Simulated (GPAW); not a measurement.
# EuZn2P2 (P-3m1) in GPAW: single point with PBE

Aim: the single point of EuZn2P2 with PBE.

Everything below comes from runs of GPAW 26.7.0. Logs are shortened: lines on timing, memory, paths and dates and some standing lists are left out, and cuts for length are marked. The log counts tension as positive stress, the text compression.

## 1. Starting point

It takes space group P-3m1 (No. 164, trigonal). The conventional cell has a = 4.064 Å, b = 4.064 Å, c = 6.911 Å, α = 90.00°, β = 90.00°, γ = 120.00°. Eu (site symmetry -3m) is surrounded by 6 P at 3.00 Å. Zn (site symmetry 3m) is surrounded by 4 P at 2.44 to 2.51 Å. Around P (site symmetry 3m) lie 4 Zn at 2.44 to 2.51 Å.

The cell is a database's computed one.

## 2. Single point, PBE, collinear spin, ferromagnetic start

Input file run.py:

```python
from ase.dft.bandgap import bandgap
from ase.io import read, write
from ase.units import Bohr, GPa
from gpaw import GPAW, PW
from gpaw.elf import elf_from_dft_calculation

atoms = read('POSCAR')
atoms.set_initial_magnetic_moments([7.0, 0.0, 0.0, 0.0, 0.0])

calc = GPAW(mode=PW(800),
            xc='PBE',
            kpts={'size': (8, 8, 4), 'gamma': True},
            occupations={'name': 'methfessel-paxton', 'order': 0, 'width': 0.011},
            nbands=45,
            convergence={'density': 1e-05, 'energy': 1e-05},
            maxiter=150,
            txt='gpaw.txt')
atoms.calc = calc
energy = atoms.get_potential_energy()
forces = atoms.get_forces()
stress = atoms.get_stress()
calc.write('gs.gpw')
write('result.traj', atoms)
print(f'Energy: {energy:.6f} eV')
print('Forces (eV/A):')
print(forces.round(4))
print('Stress (GPa):', (stress / GPa).round(3))
print('Moments:', calc.get_magnetic_moments().round(3))
print('Fermi level:', round(calc.get_fermi_level(), 4), 'eV')
print(f'Gap: {bandgap(calc)[0]:.4f} eV, direct: {bandgap(calc, direct=True)[0]:.4f} eV')

# fields on the real-space grid
write('density.cube', atoms, data=calc.get_pseudo_density() * Bohr**3)
write('potential.cube', atoms, data=calc.get_electrostatic_potential())
write('spin.cube', atoms, data=(calc.get_pseudo_density(spin=0) - calc.get_pseudo_density(spin=1)) * Bohr**3)
write('elf.cube', atoms, data=elf_from_dft_calculation(calc).data)
```

Input file POSCAR:

```
EuZn2P2
1.0
    4.0641881185      0.0000000000      0.0000000000
   -2.0320940593      3.5196901564      0.0000000000
    0.0000000000      0.0000000000      6.9107270400
Eu Zn P
1 2 2
Direct
    0.0000000000      0.0000000000      0.0000000000
    0.3333333333      0.6666666667      0.6340585700
    0.6666666667      0.3333333333      0.3659414300
    0.3333333333      0.6666666667      0.2702338200
    0.6666666667      0.3333333333      0.7297661800
```

Potentials or basis: GPAW PAW data sets (gpaw-data 1.2.1), pw.

Launch:

```
$ OMP_NUM_THREADS=1 python run.py
```

gpaw.txt:

```text
__  _  _
 | _ |_)|_||  |
 |__||  | ||/\| - 26.7.0

Input parameters:
  mode=PW(ecut=800.0),
  convergence={'density': 1e-05, 'energy': 1e-05},
  kpts=MonkhorstPack(size=(8, 8, 4), gamma=True),
  maxiter=150,
  nbands=45,
  occupations=Occupations(name='methfessel-paxton', order=0, width=0.011),
  xc=XC(name='PBE')

Diagonalizing LCAO Hamiltonian
Converting LCAO to pw mode

         Zn  P

             Zn
         P

       Eu

Atoms  # Å, Bohr magnetons
|   | symbol |         x |        y |        z |    initial magnetic moments |
|---|--------|-----------|----------|----------|-----------------------------|
| 0 |     Eu |  0.000000 | 0.000000 | 0.000000 | ( 0.0000,  0.0000,  7.0000) |
| 1 |     Zn | -0.000000 | 2.346460 | 4.381806 | ( 0.0000,  0.0000,  0.0000) |
| 2 |     Zn |  2.032094 | 1.173230 | 2.528921 | ( 0.0000,  0.0000,  0.0000) |
| 3 |      P | -0.000000 | 2.346460 | 1.867512 | ( 0.0000,  0.0000,  0.0000) |
| 4 |      P |  2.032094 | 1.173230 | 5.043215 | ( 0.0000,  0.0000,  0.0000) |

Unit cell  # Å
| periodic |         x |        y |        z |  lengths |     angles |
|----------|-----------|----------|----------|----------|------------|
|      yes |  4.064188 | 0.000000 | 0.000000 | 4.064188 |  90.000000 |
|      yes | -2.032094 | 3.519690 | 0.000000 | 4.064188 |  90.000000 |
|      yes |  0.000000 | 0.000000 | 6.910727 | 6.910727 | 120.000000 |

Number of symmetries: 12
Symmetry operations  # r_c * U_cc + t_c -> r_c
|    | kind |            matrix            |
|----|------|------------------------------|
|  0 |  σ   |  1, 1, 0,  0,-1, 0,  0, 0, 1 |
|  1 |  S6  |  1, 1, 0, -1, 0, 0,  0, 0,-1 |
|  2 |  E   |  1, 0, 0,  0, 1, 0,  0, 0, 1 |
|  3 |  C2  |  1, 0, 0, -1,-1, 0,  0, 0,-1 |
|  4 |  C2  |  0, 1, 0,  1, 0, 0,  0, 0,-1 |
|  5 |  C3  |  0, 1, 0, -1,-1, 0,  0, 0, 1 |
|  6 |  S6  |  0,-1, 0,  1, 1, 0,  0, 0,-1 |
|  7 |  σ   |  0,-1, 0, -1, 0, 0,  0, 0, 1 |
|  8 |  σ   | -1, 0, 0,  1, 1, 0,  0, 0, 1 |
|  9 |  i   | -1, 0, 0,  0,-1, 0,  0, 0,-1 |
| 10 |  C3  | -1,-1, 0,  1, 0, 0,  0, 0, 1 |
| 11 |  C2  | -1,-1, 0,  0, 1, 0,  0, 0,-1 |

BZ-sampling:
  Number of BZ points: 256
  Number of IBZ points: 35

  Monkhorst-Pack size: [8, 8, 4]
  Monkhorst-Pack shift: [0.0625, 0.0625, 0.125]

K-points  # in reciprocal-cell coordinates
|     |                                coordinates |     weight |
|-----|--------------------------------------------|------------|
|   0 | (  0.00000000,   0.00000000,   0.00000000) | 0.00390625 |
|   1 | (  0.00000000,   0.00000000,   0.25000000) | 0.00781250 |
|   2 | (  0.00000000,   0.00000000,   0.50000000) | 0.00390625 |
|   3 | (  0.12500000,   0.00000000,  -0.25000000) | 0.02343750 |
|   4 | (  0.12500000,   0.00000000,   0.00000000) | 0.02343750 |
|   5 | (  0.12500000,   0.00000000,   0.25000000) | 0.02343750 |
|   6 | (  0.12500000,   0.00000000,   0.50000000) | 0.02343750 |
|   7 | (  0.25000000,  -0.12500000,   0.00000000) | 0.02343750 |
|   8 | (  0.25000000,  -0.12500000,   0.25000000) | 0.04687500 |
|   9 | (  0.25000000,  -0.12500000,   0.50000000) | 0.02343750 |
| ... |                                            |            |
|  34 | (  0.50000000,   0.50000000,   0.50000000) | 0.01171875 |

Plane wave coefficients: 5143
Cutoff: 800.0 eV

Spin-components: 2 (collinear spins)
Bands:           45
Projectors:      30
Spin-degeneracy: 1
Datatype:        complex128

Parallelization:
  kpt:    1
  domain: 1
  band:   1

Density:
  Valence electrons: 51.0
  Components: 2
  Grid points: [27 27 48]
  Charge: 0.0  # |e|

Potential:
  Grid points: [27 27 48]

species:
  Eu:
    name:    Europium
    Z:       63.0
    valence: 17
    core:    46
    charge:  0.0  # [|e|]
    compensation charges:
      type: gauss
      rc: 0.35  # [Å]
      lmax: 2
    cutoffs:
      filter: 1.17  # [Å]
      core: 1.91  # [Å]
    projectors
    | kind |    occ | energy [eV] | rcut [Å] |
    |------|--------|-------------|----------|
    |   5s |  2.000 |     -44.666 |    1.164 |
    |   6s |  2.000 |      -3.623 |    1.164 |
    |   5p |  6.000 |     -23.775 |    1.164 |
    |   6p |  0.000 |      -1.197 |    1.164 |
    |   5d |  0.000 |      -1.557 |    1.164 |
    |   4f |  7.000 |      -2.712 |    1.164 |
    |    d |        |      25.654 |    1.164 |
    |    f |        |      24.500 |    1.164 |

    Using partial waves for Eu as LCAO basis

  Zn:
    name:    Zinc
    Z:       30.0
    valence: 12
    core:    18
    charge:  0.0  # [|e|]
    compensation charges:
      type: gauss
      rc: 0.37  # [Å]
      lmax: 2
    cutoffs:
      filter: 2.14  # [Å]
      core: 2.28  # [Å]
    projectors
    | kind |    occ | energy [eV] | rcut [Å] |
    |------|--------|-------------|----------|
    |   4s |  2.000 |      -5.977 |    1.286 |
    |   4p |  0.000 |      -1.117 |    1.270 |
    |   3d | 10.000 |     -10.142 |    1.180 |
    |    s |        |      21.234 |    1.286 |
    |    p |        |      26.095 |    1.270 |
    |    d |        |      17.070 |    1.180 |

    Using partial waves for Zn as LCAO basis

  P:
    name:    Phosphorus
    Z:       15.0
    valence: 5
    core:    10
    charge:  0.0  # [|e|]
    compensation charges:
      type: gauss
      rc: 0.30  # [Å]
      lmax: 2
    cutoffs:
      filter: 1.69  # [Å]
      core: 1.81  # [Å]
    projectors
    | kind |    occ | energy [eV] | rcut [Å] |
    |------|--------|-------------|----------|
    |   3s |  2.000 |     -13.968 |    0.953 |
    |   3p |  3.000 |      -5.506 |    0.953 |
    |    s |        |      13.244 |    0.953 |
    |    p |        |      21.705 |    0.953 |
    |    d |        |       0.000 |    0.953 |

    Using partial waves for P as LCAO basis

Reference energy: -411409.292235  # eV

eigensolver:
  PPCG
  Converge bands: occupied
  niter=2

density mixing:
  MSR1-Mixer
  Pratt-step length: 0.05
  Maximum mixing coefficient: 0.75
  Old densities: 10
  SVD Regularization: 0.005
  Good broyden scale: 1.0
  Trust region scale: 1.0
  Backstep threshold: 4.0
  History deletion threshold: 6.0
  Fourier metric: weight=20.0, sigma=0.015

occupation numbers:
  Methfessel-Paxton:
    width: 0.0110  # eV
    order: 0

poisson solver:
  ecut: 6400.0  # eV

xc functional:
  name: PBE with 2 nearest neighbor stencil

convergence criteria:
- Maximum integral of absolute [dens]ity change: 1e-05 electrons / valence electron
- Maximum [total energy] change in last 3 cyles: 1e-05 eV / valence electron
- Maximum integral of absolute [eigenst]ate change: 4e-08 eV^2 / valence electron
maximum number of iterations: 150

SCF iterations
|iter     | |      energy | eigst |  dens |  magmom |
|---------|-|-------------|-------|-------|---------|
|iter:   1| |  -28.429526 | +0.45 |       |  +7.0067|
|iter:   2| |  -27.611902 | -0.98 | -0.95 |  +6.9581|
|iter:   3| |  -27.285872 | -2.19 | -1.24 |  +6.9609|
|iter:   4| |  -26.788998 | -1.61 | -1.29 |  +6.9689|
|iter:   5| |  -26.713070 | -1.98 | -1.45 |  +6.9797|
|iter:   6| |  -26.704927 | -2.83 | -1.60 |  +6.9919|
|iter:   7| |  -26.705692 | -3.59 | -1.87 |  +6.9849|
|iter:   8| |  -26.708112 | -3.51 | -2.15 |  +6.9875|
|iter:   9| |  -26.708248 | -4.87 | -2.86 |  +6.9928|
|iter:  10| |  -26.708349c| -5.23 | -3.14 |  +6.9980|
|iter:  11| |  -26.708364c| -6.08 | -3.43 |  +6.9980|
|iter:  12| |  -26.708372c| -6.25 | -3.72 |  +6.9989|
|iter:  13| |  -26.708372c| -7.50c| -4.23 |  +6.9996|
|iter:  14| |  -26.708373c| -7.33 | -4.51 |  +7.0001|
|iter:  15| |  -26.708373c| -8.02c| -5.09c|  +7.0001|

Converged in 15 steps
Energy contributions relative to reference atoms: (reference = -411409.292235)

Energy contributions:
  Kinetic:          22.310392
  Coulomb:         -16.785247
  Zero:              0.056920
  External:          0.000000
  Xc:              -32.290369
  Entropy:          -0.000136
  Spinorbit:         0.000000
  ----------------------------
  Free energy:     -26.708441
  Extrapolated:    -26.708373

dipole moment: (-11.289222, -19.553506, -38.392284)  # |e|*Ang

Total magnetic moment: (0.000000, 0.000000, 7.000054)

Local magnetic moments
|        x |        y |         z |
|----------|----------|-----------|
| 0.000000 | 0.000000 |  6.583078 |  # Eu   0
| 0.000000 | 0.000000 |  0.005172 |  # Zn   1
| 0.000000 | 0.000000 |  0.005172 |  # Zn   2
| 0.000000 | 0.000000 | -0.019400 |  # P    3
| 0.000000 | 0.000000 | -0.019400 |  # P    4

Fermi level: 7.618
Eigenvalues  # (at kpt = [0.000, 0.000, 0.000])
| band index |      eig [eV] | occ [0-1] |      eig [eV] | occ [0-1] |
|------------|---------------|-----------|---------------|-----------|
|          0 |       -33.648 |     1.000 |       -30.575 |     1.000 |
|        ... |               |           |               |           |
|         17 |         5.436 |     1.000 |         5.534 |     1.000 |
|         18 |         5.436 |     1.000 |         5.534 |     1.000 |
|         19 |         6.446 |     1.000 |         6.848 |     1.000 |
|         20 |         6.514 |     1.000 |         6.857 |     1.000 |
|         21 |         6.514 |     1.000 |         6.857 |     1.000 |
|         22 |         7.181 |     1.000 |         7.841 |     0.000 |
|         23 |         7.367 |     1.000 |         8.665 |     0.000 |
|         24 |         7.367 |     1.000 |         9.178 |     0.000 |
|         25 |         7.463 |     1.000 |         9.837 |     0.000 |
|         26 |         7.586 |     1.000 |         9.837 |     0.000 |
|         27 |         7.844 |     0.000 |        10.832 |     0.000 |
|         28 |         7.844 |     0.000 |        10.832 |     0.000 |
|         29 |         8.203 |     0.000 |        11.133 |     0.000 |
|         30 |         8.333 |     0.000 |        11.133 |     0.000 |
|         31 |         8.852 |     0.000 |        11.733 |     0.000 |
|        ... |               |           |               |           |
|         44 |        17.505 |     0.000 |        18.031 |     0.000 |

No gap
No difference between direct/indirect transitions

Forces  # eV/Ang
|        x |        y |        z |
|----------|----------|----------|
|  0.00000 |  0.00000 |  0.00000 |  # Eu   0
|  0.00000 | -0.00000 |  0.01926 |  # Zn   1
|  0.00000 |  0.00000 | -0.01926 |  # Zn   2
|  0.00000 | -0.00000 | -0.19198 |  # P    3
| -0.00000 |  0.00000 |  0.19198 |  # P    4

Stress tensor  # eV/Ang^3
|         x |         y |         z |
|-----------|-----------|-----------|
| -0.005709 | -0.000000 |  0.000000 |
| -0.000000 | -0.005709 |  0.000000 |
|  0.000000 |  0.000000 | -0.000889 |

# Writing to gs.gpw (mode='')
```

Run time: 7.9 min. Hardware: 1 thread of Arm Neoverse V1, shared host; peak memory 0.56 GiB.

Results:

* Free energy: -26.7084 eV
* Pressure: 0.7 GPa
* Largest force: 0.192 eV/Å
* Band gap on the k mesh: none (metal or under the smearing width)
* Net moment: 7.00 μB per cell
* Site moments: Eu +6.58; Zn +0.01; P -0.02 μB

Forces in eV/Å, atoms in the order of the input:
```
Eu   0.000  0.000  0.000
Zn   0.000  0.000  0.019
Zn   0.000  0.000 -0.019
P    0.000  0.000 -0.192
P    0.000  0.000  0.192
```

Stress tensor (GPa, compression positive):
```
0.91 0.00 0.00
0.00 0.91 0.00
0.00 0.00 0.14
```

Caveat: one-centre terms of the f shell are cut off; spin-orbit coupling is left out, which moves the levels of the heavy elements; a cell with one magnetic atom can't hold antiferromagnetic order, which such compounds often take; without U or exact exchange the f levels are misplaced, which can close gaps and shift moments and volumes.
